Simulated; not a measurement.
## NbRh: equation of state with PBEsol

NbRh:

```xyz
4
Lattice="4.5100 0.0000 0.0000 0.0000 2.8130 0.0000 0.0000 0.0000 4.8080" Properties=species:S:1:pos:R:3 pbc="T T T"
Rh    3.3825    1.4065    1.5770
Rh    1.1275    1.4065    3.2310
Nb    3.3825    0.0000    3.9329
Nb    1.1275    0.0000    0.8751
```

```
Program             : unnamed code
Task                : equation of state
Functional          : PBEsol
Potentials or basis : all-electron LAPW, scalar-relativistic
Basis error allowed : 0.001 eV/atom
k mesh              : 6 × 9 × 6
Occupations         : fermi-dirac, width 0.05 eV
Spin                : no spin polarisation
```

```json
{
 "Equilibrium volume": "15.35 Å³/atom",
 "Bulk modulus at fixed shape and positions": "242 GPa",
 "Pressure derivative of the bulk modulus": "4.4"
}
```

Energy against volume, from the lowest point:
```tsv
volume (Å³/atom)	energy (meV/atom)
14.334	57.18
14.639	26.73
14.944	8.07
15.249	0.00
15.554	1.43
15.859	11.40
16.164	29.02
```

All runs of the series together: 6.7 min on 2 threads of Arm Neoverse V1 (shared host).

Caveat: the cell was scaled at fixed shape and fractional positions, which overstates the stiffness of a crystal with free parameters, most of all of layers and chains.
